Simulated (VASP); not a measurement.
Set up this calculation in VASP 6.6.1, as the native input.

```
Task                   : relaxation of cell and atoms
Functional             : PBE
Potentials or basis    : VASP PAW PBE potentials, release 64 (Zr_sv, S)
Cutoff                 : 600 eV
k mesh                 : 14 × 14 × 14
Occupations            : gaussian, width 0.1 eV
Spin                   : no spin polarisation
Dipole correction      : no
Further INCAR settings : ALGO = Normal; EDIFF = 1e-06; IBRION = 2; EDIFFG = -0.005; NSW = 100; ISIF = 3
```

The structure of ZrS lies in POSCAR:

```
ZrS
1.0
    0.0000000000      2.6250000000      2.6250000000
    2.6250000000      0.0000000000      2.6250000000
    2.6250000000      2.6250000000      0.0000000000
Zr S
1 1
Direct
    0.0000000000      0.0000000000      0.0000000000
    0.5000000000      0.5000000000      0.5000000000
```

One way to write it, as run:

INCAR

```
PREC = Accurate ; ENCUT = 600
EDIFF = 1E-6 ; ISMEAR = 0
SIGMA = 0.1 ; LREAL = F
LASPH = T ; NELM = 100
ALGO = Normal ; ISIF = 3
LWAVE = F ; LCHARG = F
GGA = PE ; IBRION = 2
NSW = 100 ; EDIFFG = -0.005
```

KPOINTS

```
regular mesh
0
Gamma
  14 14 14
```

Potentials or basis: VASP PAW PBE potentials, release 64 (Zr_sv, S).

The run is started by

```bash
$ cat potpaw_PBE.64/Zr_sv/POTCAR potpaw_PBE.64/S/POTCAR > POTCAR
$ mpirun -np 1 vasp_std > vasp.out
```

Results of the run:

```yaml
Relaxed_volume: 17.87 Å³/atom
Relaxed_cell: a = 3.698 Å, b = 3.698 Å, c = 3.698 Å, α = 60.00°, β = 60.00°, γ = 60.00°
Space_group_after_relaxing_to_0.05_Å: Fm-3m (No. 225)
Energy_gained_by_relaxing: 1.1 meV/atom
Ionic_steps: 3
Pressure_after_relaxing: 0.0 GPa
```

Wall time 2 min on 1 thread of Intel(R) Xeon(R) Platinum 8488C (Sapphire Rapids), with other jobs on the host, peak memory 0.22 GiB.
